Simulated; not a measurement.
# Does Mg3ZnO4 in R-3m form from MgO and ZnO?

Plane-wave DFT with scalar-relativistic PAW potentials, cutoff 420 eV, Γ-centred meshes chosen by cell and gap, Gaussian smearing with energies taken to zero width. Every cell was relaxed (cell and atoms) in a run of its own, within the symmetry of its start. Functional: PBEsol.

The ternary relaxed to R-3m, 8 atoms in the computed cell, a = 2.993 Å, c = 29.224 Å; sites (symmetry × multiplicity) Mg -3m × 3 + 3m × 6, Zn -3m × 3, O 3m × 6 + 3m × 6.

Total energies hold large constants for each element; a whole number of eV per atom of each element is taken off below, which cancels in a balanced reaction.

| compound | lowest structure computed | structures tried | V (Å³/atom) | gap on mesh (eV) | E (eV per formula unit, common shift removed) |
| --- | --- | --- | --- | --- | --- |
| Mg3ZnO4 | R-3m | 1 | 9.44 | 3.27 | -20.5304 |
| MgO | Fm-3m | 4 | 9.35 | 4.62 | -5.8714 |
| ZnO | P6_3mc | 4 | 11.78 | 0.70 | -3.1290 |

Task: Balance the reaction and work out its energy at 0 K.

Result: The balance is 3 MgO + ZnO → Mg3ZnO4. ΔE = 0.213 eV per formula unit, 27 meV/atom, and the volume changes by -5.2 %. This form of the ternary lies above these binaries, so at 0 K it is at best metastable, by at least this much: a few tens of meV per atom are within reach of entropy at synthesis temperatures (k_BT is 86 meV at 1000 K), though mixing entropy favours a disordered solid solution, not this ordered cell. The ternary is denser, so pressure favours it: ΔE/ΔV with rigid cells gives about 8 GPa, a scale only, since the binaries may first turn into denser forms of their own. Against the elements it is bound by 2.42 eV/atom, 91 times the size of this reaction energy: the binaries together are bound more strongly still, and stability is decided by the small difference. A lower form of a binary that wasn't tried would raise the value, and a lower form of the ternary would lower it.

An odd mesh misses points on the zone edge, so a gap read on it can be too wide.

Timing: 6 timed runs behind this (inputs of 2 to 8 atoms) took 0.83 to 22 s of wall time each (median 6.5 s), on 4 threads of various AMD EPYC and Arm Neoverse processors (where recorded). Launch command of the longest: `dft run input.yaml --threads 4 --pin off --max-ram 9216MiB --backend cpu --events-out ev --progress --plain --runs-dir out`. Some hosts were shared, and the program was a development build.
